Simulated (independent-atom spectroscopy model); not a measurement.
k-ratios are calculated against notional pure-element standards by Monte Carlo with 8000 tracks; absorption is included, secondary fluorescence is not, and H to Be give no line.

Task: At 15 keV and take-off angle 52.5° a compound of density 8.541 g/cm³ gives the k-ratios Yb Lα 0.413, Ni Kα 0.367, P Kα 0.133. It holds only these elements. What is its simplest formula?

Result: The composition follows by iterating the matrix correction: YbNi₂P₂, with mass fractions Yb 49.1 %, Ni 33.3 %, P 17.6 %. The matrix corrections, mass fraction over k-ratio, are Yb 1.19, Ni 0.91, P 1.32; the escaping fractions of the generated X-rays are Yb 0.98, Ni 0.98, P 0.61.

Run: 0.63 s of CPU time on 1 thread of Intel(R) Xeon(R) Processor @ 2.60GHz (shared host), peak memory 0.87 GiB. The time includes the standards where they had not yet been cached.
